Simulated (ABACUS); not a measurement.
MnAu under changes of volume

One of the cells (16.503 Å³/atom); the others are scaled copies at fixed shape and fractional positions:

```
CELL_PARAMETERS angstrom
3.20776 0.00000 0.00000
0.00000 3.20776 0.00000
0.00000 0.00000 3.20776
ATOMIC_POSITIONS crystal
Au 0.00000 0.00000 0.00000
Mn 0.50000 0.50000 0.50000
```

The cell comes from a database or a generator and needn't be the stable form of this composition.

* Program: ABACUS 3.10.1
* Functional: PBE
* Potentials or basis: PseudoDojo NC SR 0.4.1 PBE standard
* Cutoff: 1361 eV
* Density cutoff: 5442 eV
* Basis: DZP LCAO (the cutoffs set its grid)
* k mesh: 8 × 8 × 8
* Occupations: fermi-dirac, width 0.05 eV
* Spin: collinear spin, ferromagnetic start
* Starting moments: [0.0, 4.0] μB

```tsv
volume (Å³/atom)	energy over the lowest point (meV/atom)	pressure (GPa)	moment (μB per cell)
15.513	36.40	10.0	3.96
15.843	19.29	6.9	4.01
16.173	7.86	4.3	4.07
16.503	1.52	1.9	4.12
16.834	0.00	-0.3	4.18
17.164	2.53	-2.3	4.21
17.494	?	?	?
```

What does the run at 17.494 Å³/atom give?

Energy over the lowest point 9.08 meV/atom; pressure -4.1 GPa; moment 4.24 μB per cell.

Worked out: A Birch-Murnaghan fit of order 3 (a polynomial in V^(-2/3)) to the other rows has its minimum at 16.79 Å³/atom with B0 = V·E''(V) = 105 GPa and B' = 4.1. It gives 8.94 meV/atom at 17.494 Å³/atom, against the run's 9.08, and -dE/dV = -4.0 GPa, against -4.1. A parabola through the other rows of the moment, of slope 0.119 μB per Å³/atom there, extrapolates to 4.26 μB, against the run's 4.24.

Energies are extrapolated to zero smearing.

Caveats: the atomic orbitals were generated for these runs and aren't a published set; the basis of atomic orbitals isn't converged, which shifts pressures, moduli and gaps.

Run times: 7 timed runs behind this (PBE equation of state; inputs of 2 atoms) needed 9.9 to 12 s of wall time each (median 11 s), on 4 MPI ranks of AMD EPYC 9B14 (Zen 4). Launch command: `OMP_NUM_THREADS=1 mpirun -np 4 abacus > log`. The hosts were shared, so the times are rough.
